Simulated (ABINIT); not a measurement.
A run of ABINIT 10.8.3 (patched build):

run.abi

```
# Pseudopotentials
pp_dirpath "./"
pseudos "Ti_ONCV_PBE-1.2.upf, Si_ONCV_PBE-1.2.upf"

# Structure
acell 3.798949 2.8002737365 2.8002737365 Angstrom
rprim
     1.0000000000     0.0000000000     0.0000000000
     0.0000000000     0.6451858533     0.7640256637
     0.0000000000    -0.6451858533     0.7640256637
ntypat 2
znucl 22 14
natom 2
typat 1 2
xred
     0.0000000000     0.0448360000     0.0448360000
     0.5000000000     0.5566640000     0.5566640000
chkprim 0
chksymtnons 0
tolsym 1.0e-6

# Plane-wave basis
ecut 26.0

# k points
kptopt 1
ngkpt 7 10 10
nshiftk 1
shiftk 0.0 0.0 0.0

# Exchange and correlation
ixc 11

# Bands and occupations
nband 12
occopt 3
tsmear 0.00183747

# SCF cycle
nstep 100
tolvrs 1.0e-10

# Output
iomode 3
prtwf 0
prtden 0
prteig 0
prtebands 0
enunit 2
```

Potentials or basis: SG15 NC PBE v1.2.

Launch:

```sh
$ abinit run.abi > log 2>&1
```

Hardware: 1 thread of Arm Neoverse V1 (shared host).

Question: Estimate the wall time of this run.

Answer: Wall time 50 s on 1 thread of Arm Neoverse V1, on a shared host, peak memory 0.09 GiB. Counts: scf iterations 10, mpi ranks 1, k points 124, bands 12, plane waves 1278.
